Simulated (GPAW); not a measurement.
The system is TaS2.

```
Ta S
1.0
     3.33852    0.00000    0.00000
    -1.66926    2.89124    0.00000
     0.00000    0.00000   12.55107
Ta S
2 4
Cartesian
  0.0000 0.0000 9.4133
  0.0000 0.0000 3.1378
  0.0000 1.9275 4.6874
  1.6693 0.9637 10.9630
  1.6693 0.9637 7.8637
  0.0000 1.9275 1.5881
```

The cell is a database's computed one.

* Program: GPAW 26.7.0
* Task: single point
* Functional: PBE
* Potentials or basis: GPAW PAW data sets (gpaw-data 1.2.1)
* Cutoff: 600 eV
* Basis: pw
* k mesh: 9 × 9 × 3
* Occupations: fermi-dirac, width 0.05 eV
* Spin: no spin polarisation

On this cell: pressure 1.7 GPa; largest force 0.242 eV/Å; band gap on the k mesh none (metal or under the smearing width).

The same run follows on a disturbed copy (atoms moved at random, drawn with an rms of 0.05 Å):

```
CELL_PARAMETERS angstrom
3.33852 0.00000 0.00000
-1.66926 2.89124 0.00000
0.00000 0.00000 12.55107
ATOMIC_POSITIONS crystal
Ta 0.98191 0.98664 0.75168
Ta 0.00020 0.00754 0.24924
S 0.32466 0.66887 0.37447
S 0.69341 0.35555 0.87053
S 0.66326 0.33103 0.62551
S 0.32071 0.64904 0.12586
```

Question: What changes?

Answer: The energy (extrapolated to zero smearing) moves by +21.5 meV/atom; pressure 2.2 GPa; largest force 1.816 eV/Å; band gap on the k mesh none (metal or under the smearing width).

Forces in eV/Å, atoms in the order of the input:
```
Ta   0.911  1.063 -1.156
Ta  -0.149 -0.622  0.324
S    0.134  0.120 -0.095
S   -0.610 -0.802  1.159
S   -0.307 -0.261  0.020
S    0.021  0.503 -0.253
```

Stress tensor (GPa, compression positive):
```
 0.54 -0.77 -0.28
-0.77  2.42 -1.78
-0.28 -1.78  3.54
```

Caveats: this functional lacks dispersion, which binds the layers, so the pressure and a relaxed spacing across them are unreliable (some runs).

Timing: of two timed runs behind this (PBE single point; inputs of 6 atoms), the shorter took 1.8 min of wall time and the longer 9.6 min, on one thread of Arm Neoverse V1. The hosts were shared with other jobs, which can slow a run.
